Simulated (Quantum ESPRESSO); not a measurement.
The system is SiO2.

```
Si O
1.0
     4.23317    0.00000    0.00000
     0.00000    4.23317    0.00000
     0.00000    0.00000    2.69349
Si O
2 4
Cartesian
  0.0000 0.0000 0.0000
  2.1166 2.1166 1.3467
  3.4155 0.8177 1.3467
  1.2989 1.2989 0.0000
  0.8177 3.4155 1.3467
  2.9343 2.9343 0.0000
```

The cell comes from a database or a generator and needn't be the stable form of this composition.

Base run:

```yaml
Program: Quantum ESPRESSO 7.5
Functional: PBE
Potentials_or_basis: SSSP 1.3 efficiency PBE
Cutoff: 748 eV
Density_cutoff: 5987 eV
k_mesh: 6 × 6 × 10
Occupations: fermi-dirac, width 0.05 eV
Spin: no spin polarisation
```

Its results: band gap on the k mesh 5.04 eV, direct; pressure 0.1 GPa; largest force 0.011 eV/Å.

Question: After a change of settings the same cell gave: band gap on the k mesh 5.12 eV, direct; pressure 1.3 GPa; largest force 0.069 eV/Å. Which change was it?
A. potentials or basis from SSSP 1.3 efficiency PBE to SG15 PBE 1.2; cutoff from 748 eV to 1197 eV; density cutoff from 5987 eV to 4789 eV; k mesh from 6 × 6 × 10 to 4 × 4 × 6
B. functional from PBE to PBEsol; potentials or basis from SSSP 1.3 efficiency PBE to GBRV 1.5 PBEsol; cutoff from 748 eV to 612 eV; density cutoff from 5987 eV to 4898 eV
C. functional from PBE to LDA; potentials or basis from SSSP 1.3 efficiency PBE to GBRV 1.5 LDA; cutoff from 748 eV to 612 eV; density cutoff from 5987 eV to 4898 eV

Answer: A.

Not every run made on this cell is shown here.

Cost: 5 timed runs behind this (inputs of 6 atoms) needed 21 s to 4.6 min of wall time each (median 43 s), on 1 to 4 threads or MPI ranks of various Arm Neoverse and Intel Xeon processors. Of these: PBE single point (2 runs), 21 to 36 s each on 2 to 4 MPI ranks; PBEsol band structure, 43 s on 2 MPI ranks; LDA band structure, 48 s on 2 MPI ranks. Each time covers all that its run computed. The hosts were shared, so the times are rough.
